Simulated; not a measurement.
# HgF2 with a defect (Cu on a Hg site): a single-point run

Wanted: field gradients for HgF2 with a defect (Cu on a Hg site).

Computed with an electronic-structure code (DFT, PBE, plane-wave PAW, default files, scalar-relativistic, unless a step's input says otherwise).

### Step 1. The starting structure

Symmetry: Fm-3m, No. 225, cubic system. The conventional cell has a = 11.080 Å, b = 11.080 Å, c = 11.080 Å, α = 90.00°, β = 90.00°, γ = 90.00°. Cu (site symmetry m-3m) has 8 F at 2.40 Å as nearest neighbours. Around Hg (site symmetry mmm) lie 8 F at 2.40 Å. Around Hg (site symmetry m-3m) lie 8 F at 2.40 Å. F (site symmetry 3m) is surrounded by 1 Cu at 2.40 Å and 3 Hg at 2.40 Å. F (site symmetry 3m) is surrounded by 4 Hg at 2.40 Å.

The input asks for a charge of -1 e on the cell.

As a file:

```cif
data_structure
_symmetry_space_group_name_H-M 'P 1'
_symmetry_Int_Tables_number 1
_cell_length_a 7.8347
_cell_length_b 7.8347
_cell_length_c 7.8347
_cell_angle_alpha 60.000
_cell_angle_beta 60.000
_cell_angle_gamma 60.000
_cell_volume 340.06
loop_
_atom_site_label
_atom_site_type_symbol
_atom_site_fract_x
_atom_site_fract_y
_atom_site_fract_z
_atom_site_occupancy
Cu1 Cu 0.00000 0.00000 0.00000 1
Hg1 Hg 0.00000 0.00000 0.50000 1
Hg2 Hg 0.00000 0.50000 0.00000 1
Hg3 Hg 0.00000 0.50000 0.50000 1
Hg4 Hg 0.50000 0.00000 0.00000 1
Hg5 Hg 0.50000 0.00000 0.50000 1
Hg6 Hg 0.50000 0.50000 0.00000 1
Hg7 Hg 0.50000 0.50000 0.50000 1
F1 F 0.12500 0.12500 0.12500 1
F2 F 0.12500 0.12500 0.62500 1
F3 F 0.12500 0.62500 0.12500 1
F4 F 0.12500 0.62500 0.62500 1
F5 F 0.62500 0.12500 0.12500 1
F6 F 0.62500 0.12500 0.62500 1
F7 F 0.62500 0.62500 0.12500 1
F8 F 0.62500 0.62500 0.62500 1
F9 F 0.37500 0.37500 0.37500 1
F10 F 0.37500 0.37500 0.87500 1
F11 F 0.37500 0.87500 0.37500 1
F12 F 0.37500 0.87500 0.87500 1
F13 F 0.87500 0.37500 0.37500 1
F14 F 0.87500 0.37500 0.87500 1
F15 F 0.87500 0.87500 0.37500 1
F16 F 0.87500 0.87500 0.87500 1
```

### Step 2. The calculation

Contents of input.yaml:

```yaml
crystal:
  lattice:
    - [0.0, 5.54, 5.54]
    - [5.54, 0.0, 5.54]
    - [5.54, 5.54, 0.0]
  atoms:
    - { symbol: Cu, position: [0.0, 0.0, 0.0] }
    - { symbol: Hg, position: [0.0, 0.0, 0.5] }
    - { symbol: Hg, position: [0.0, 0.5, 0.0] }
    - { symbol: Hg, position: [0.0, 0.5, 0.5] }
    - { symbol: Hg, position: [0.5, 0.0, 0.0] }
    - { symbol: Hg, position: [0.5, 0.0, 0.5] }
    - { symbol: Hg, position: [0.5, 0.5, 0.0] }
    - { symbol: Hg, position: [0.5, 0.5, 0.5] }
    - { symbol: F, position: [0.125, 0.125, 0.125] }
    - { symbol: F, position: [0.125, 0.125, 0.625] }
    - { symbol: F, position: [0.125, 0.625, 0.125] }
    - { symbol: F, position: [0.125, 0.625, 0.625] }
    - { symbol: F, position: [0.625, 0.125, 0.125] }
    - { symbol: F, position: [0.625, 0.125, 0.625] }
    - { symbol: F, position: [0.625, 0.625, 0.125] }
    - { symbol: F, position: [0.625, 0.625, 0.625] }
    - { symbol: F, position: [0.375, 0.375, 0.375] }
    - { symbol: F, position: [0.375, 0.375, 0.875] }
    - { symbol: F, position: [0.375, 0.875, 0.375] }
    - { symbol: F, position: [0.375, 0.875, 0.875] }
    - { symbol: F, position: [0.875, 0.375, 0.375] }
    - { symbol: F, position: [0.875, 0.375, 0.875] }
    - { symbol: F, position: [0.875, 0.875, 0.375] }
    - { symbol: F, position: [0.875, 0.875, 0.875] }
total_charge: -1
kpoints:
  mp_grid: { grid: [3, 2, 4] }
scf:
  occupations: { method: fermi_dirac, width: 0.01 }
  max_iter: 50
hamiltonian:
  xc: pbe
  pseudopotentials: { kind: paw }
output:
  forces: true
  stress: true
  populations: true
  efg:
    quadrupole_moments_barn: { Cu: -0.22, Hg: 0.387 }
    contact_densities: true
```

The run is started by

```
$ dft run input.yaml --threads 1 --pin off --max-ram 3072MiB --backend cpu --events-out ev --progress --plain --runs-dir out
```

Q: Will this input give a usable result? If not, why, and what should change?

This run ends as converged, with warnings (gradients without spin orbit, symmetry narrowed by mesh). Its log warns: «crystal.symmetry: narrowed to the stabiliser of the k-point mesh — unitary ops 48 → 2; excluded 46 operations that carry a point of the 3×2×4 mesh (shift [0, 0 ...»

Look at the input: kpoints.mp_grid.grid is [3, 2, 4]. The mesh doesn't respect the lattice's symmetry: fewer operations survive, and spurious anisotropy appears.

To check: set kpoints.mp_grid.grid to [3, 3, 3].

Time and hardware: of two timed runs behind this (inputs of 24 atoms), the shorter needed 38 s of wall time and the longer 2.6 min, on one thread of Arm Neoverse V1. The hosts were shared, and the program was a development build.
